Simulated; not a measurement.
## Hf3N4: the gap against volume

Hf3N4, R-3m, a = 3.414 Å, c = 25.352 Å. The structure is a Materials Project entry; whether it is the stable form wasn't checked. The program: PBE, PAW, 420 eV, Γ-centred 12×12×12 mesh on 7 atoms, Gaussian smearing 0.02 eV; no spin polarisation. Shape and atoms are relaxed at each volume; x = ln(V/V0) with V0 = 12.184 Å³/atom. The gap is read at the mesh points alone.

```tsv
x	gap y (eV)
-0.0619	?
-0.0305	1.032
0.0000	1.094
0.0296	1.163
0.0583	1.237
```

**Question.** Fit a straight line to the other rows, give the volume deformation potential of the gap and its pressure coefficient, and predict the missing gap. B0 = 202.2 GPa.

**Answer.** Means x = 0.01435, y = 1.1315; Σ(Δx)² = 0.004382, ΣΔxΔy = 0.01012; the slope is their ratio. y = 1.098 + 2.309 x. The slope is the deformation potential a = dE_g/d ln V = 2.31 eV, and dE_g/dP = −a/B0 = -11.4 meV/GPa. With a term in x² added, the coefficient of x becomes 2.182, 6 % less, which shows how far this figure hangs on the form. At x = -0.0619 the fit asked for gives 0.955 eV. The run gave 0.980 eV, so the fit is 0.025 eV too low, 9.7 % of the span of the series, against an rms of 0.004 eV on the fitted rows. The row lies outside the fitted range. With a term in x² added, a fit to the same known rows predicts 0.977 eV, so most of the miss is curvature that the known rows already hold.

Spin-orbit coupling is left out, which matters for the bands of heavy elements. Semilocal functionals give gaps under the measured ones; changes of the gap mostly carry over better.

Cost: 5 runs of about 29 core-minutes in all, on Intel Xeon Platinum 8375C (Ice Lake) (shared hosts).